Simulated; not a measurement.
**What DFT gives for Cu₂WS₄**

```yaml
crystal:
  lattice:
    - [0.00000, 5.52776, 0.00000]
    - [5.52776, 0.00000, 0.00000]
    - [2.76388, 2.76388, -5.11155]
  atoms:
    - { symbol: W, position: [0.00000, 0.00000, 0.00000] }
    - { symbol: Cu, position: [0.00000, 0.50000, 0.00000] }
    - { symbol: Cu, position: [0.50000, 0.00000, 0.00000] }
    - { symbol: S, position: [0.35700, 0.35700, 0.76220] }
    - { symbol: S, position: [0.64300, 0.11920, 0.23780] }
    - { symbol: S, position: [0.88080, 0.88080, 0.76220] }
    - { symbol: S, position: [0.11920, 0.64300, 0.23780] }
```

Single point with PBE, no spin polarisation. Cutoff 420 eV, PAW datasets, 5×5×5 Γ-centred k mesh, fermi-dirac filling (width 0.1 eV).

Task: Give the Bader charges.

Result: Bader charges in e: Cu +0.50, W +1.60, S -0.65. In the mean W gives up most and S takes most.

Task: Is it stable against the elements?

Result: -0.45 eV an atom against the elements' usual phases (free molecules for gases, crystals otherwise, with no correction for O₂ or N₂), so it is bound against them; other compounds may still compete. Relaxing would lower it.

Task: What does the stress say?

Result: The pressure is 2.5 GPa (compression positive), so with the atoms held at these fractions the cell would first expand. The principal stresses 1.5, 1.5, 4.6 GPa differ, so its shape would change too.

Task: Metal or insulator? Give the gap.

Result: The gap is 1.23 eV, indirect (the least direct gap found is 1.82 eV).

Origin: a database entry at a rescaled volume. Caveats: no spin-orbit coupling, which can shift this gap by tenths of an eV.

Run time: the run behind this (7 atoms in its input) took 2.3 min on one thread (processor not recorded). The program was a development build.
